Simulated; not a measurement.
CaB2: what changed settings do

The reference input for the program (plane-wave DFT with PAW):

```yaml
crystal:
  lattice:
    - [3.2264302843, 0.0, 0.0]
    - [-1.6132151421, 2.7941705897, 0.0]
    - [0.0, 0.0, 4.067392]
  atoms:
    - { symbol: Ca, position: [0.0, 0.0, 0.0] }
    - { symbol: B, position: [0.33333333, 0.66666667, 0.5] }
    - { symbol: B, position: [0.66666667, 0.33333333, 0.5] }
basis:
  ecutwfc: 420
kpoints:
  mp_grid: { grid: [6, 6, 4] }
hamiltonian:
  xc: pbe
scf:
  occupations: { method: gaussian, width: 0.1 }
output:
  forces: true
  stress: true
  eigenvalues: true
```

Command:

```bash
dft run input.yaml --threads 1 --pin off --max-ram 1331MiB --backend cpu --events-out ev --progress --plain --runs-dir out
```

The run converges in 8 SCF iterations on 21 irreducible k-points: pressure -0.25 GPa, no gap.

The inputs are trials, many of them unsound on purpose. Their numbers show the effect of the settings and aren't properties of the material. Each trial's input is given as a difference from the reference's; energies are extrapolated to zero smearing where there is one, and pressure is positive in compression. Charged cells sit in a uniform background, and their pressures hang on that convention.

Trial 1:

```diff
 basis:
-  ecutwfc: 420
+  ecutwfc: 170
 scf:
-  occupations: { method: gaussian, width: 0.1 }
+  occupations: { method: tetrahedron_uncorrected }
+  lower_state_search: "off"
+  max_iter: 40
+relax:
+  adjacent_minimum: "off"
+  f_tol: 0.006
+  max_steps: 30
+  cell: {}
```

What does the program give?

It warns that the printed bands weren't solved further after the SCF; that the cutoff lies under the recommended one, 420 eV for these potentials; that forces under tetrahedra are unreliable. The run stops unconverged after 153 SCF iterations:

```text
Error: variable-cell relaxation did not converge after 30 `relax_step` rows, as none of its last 11 fresh-basis SCF(s) at a relaxed cell met both thresholds with a finite energy. The last misses `relax.cell.stress_tol`: largest allowed force component 3.70e-16 eV/Å (`relax.f_tol` 6.00e-3 eV/Å) …
```

Next try, with these keys changed back:

```diff
-relax:
-  adjacent_minimum: "off"
-  f_tol: 0.006
-  max_steps: 30
-  cell: {}
```

The run converges in 7 SCF iterations on 21 irreducible k-points: energy 2.02 eV per atom above the reference, pressure 9.43 GPa (unreliable at so low a cutoff), no gap. It warns that the printed bands weren't solved further after the SCF; that the cutoff lies under the recommended one, 420 eV for these potentials.

Trial 2:

```diff
 hamiltonian:
-  xc: pbe
+  xc: pbesol
```

How does this run end?

The run converges in 6 SCF iterations on 21 irreducible k-points: pressure -3.14 GPa, no gap.

Trial 3:

```diff
 crystal:
   atoms:
-    - { symbol: B, position: [0.33333333, 0.66666667, 0.5] }
+    - { symbol: B, position: [0.3333333333, 0.6666666667, 0.5], spin: -1.0 }
+total_charge: -2
 basis:
-  ecutwfc: 420
+  ecutwfc: 40
 kpoints:
-  mp_grid: { grid: [6, 6, 4] }
+  mp_grid: { kspacing: 0.94 }
 hamiltonian:
-  xc: pbe
+  xc: lda
 scf:
+  lower_state_search: "off"
+  max_iter: 81
 output:
+  populations: true
+magnetization:
+  spin_polarized: true
```

What does the program give?

The run converges in 14 SCF iterations on 6 irreducible k-points: pressure -869 GPa (with the neutralising background of the charged cell) (unreliable at so low a cutoff), no gap, cell moment 0.00 μB. It warns that the cutoff lies under the recommended one, 420 eV for these potentials; that the starting moments were lost.

Trial 4:

```diff
 basis:
-  ecutwfc: 420
+  ecutwfc: 340
 scf:
-  occupations: { method: gaussian, width: 0.1 }
+  occupations: { method: fermi_dirac, width: 0.074 }
```

What does the program give?

The run converges in 6 SCF iterations on 21 irreducible k-points: energy 10.5 meV per atom above the reference, pressure -0.17 GPa, no gap. It warns that the cutoff lies under the recommended one, 420 eV for these potentials.

Trial 5:

```diff
 kpoints:
-  mp_grid: { grid: [6, 6, 4] }
+  mp_grid: { grid: [3, 3, 4] }
 scf:
+  n_extra_bands: 2
```

What happens?

The run converges in 7 SCF iterations on 9 irreducible k-points: energy 45.4 meV per atom above the reference, pressure -0.91 GPa, no gap.

Trial 6:

```diff
 basis:
-  ecutwfc: 420
+  ecutwfc: 500
 kpoints:
-  mp_grid: { grid: [6, 6, 4] }
+  mp_grid: { grid: [3, 3, 2], shift: [0.5, 0.5, 0] }
 hamiltonian:
-  xc: pbe
+  xc: r2scan
+magnetization:
+  spin_polarized: true
+  initial_magnetization: 2.0
```

How does this run end?

The run converges in 19 SCF iterations on 8 irreducible k-points: pressure -1.15 GPa, largest force 0.687 eV/Å, no gap, cell moment 0.29 μB. It warns that the state wasn't tested for a lower one; that the mesh lowers the symmetry.

Trial 7:

```diff
 hamiltonian:
+  dispersion: d3bj
 scf:
+  mixing: { ndim: 12 }
+  max_iter: 97
```

How does this run end?

The run converges in 8 SCF iterations on 21 irreducible k-points: pressure -4.01 GPa, no gap.

Trial 8:

```diff
 basis:
-  ecutwfc: 420
+  ecutwfc: 400
 kpoints:
-  mp_grid: { grid: [6, 6, 4] }
+  mp_grid: { kspacing: 0.43 }
```

What does the program give?

The run converges in 8 SCF iterations on 21 irreducible k-points: energy 0.89 meV per atom above the reference, pressure -0.24 GPa, no gap. It warns that the cutoff lies under the recommended one, 420 eV for these potentials.

Timing: 10 timed runs behind this (inputs of 3 atoms; 1 unconverged or failed) lasted 2.2 to 41 s of wall time each (median 3 s), on one thread (processor not recorded). Among them: LDA single point, 2.2 s; PBE single point (5 runs), 2.3 to 3.5 s each; PBE+D3(BJ) single point, 2.9 s; PBEsol single point, 3.2 s; r2SCAN single point, 12 s. Each time covers all that its run computed. The program was a development build.
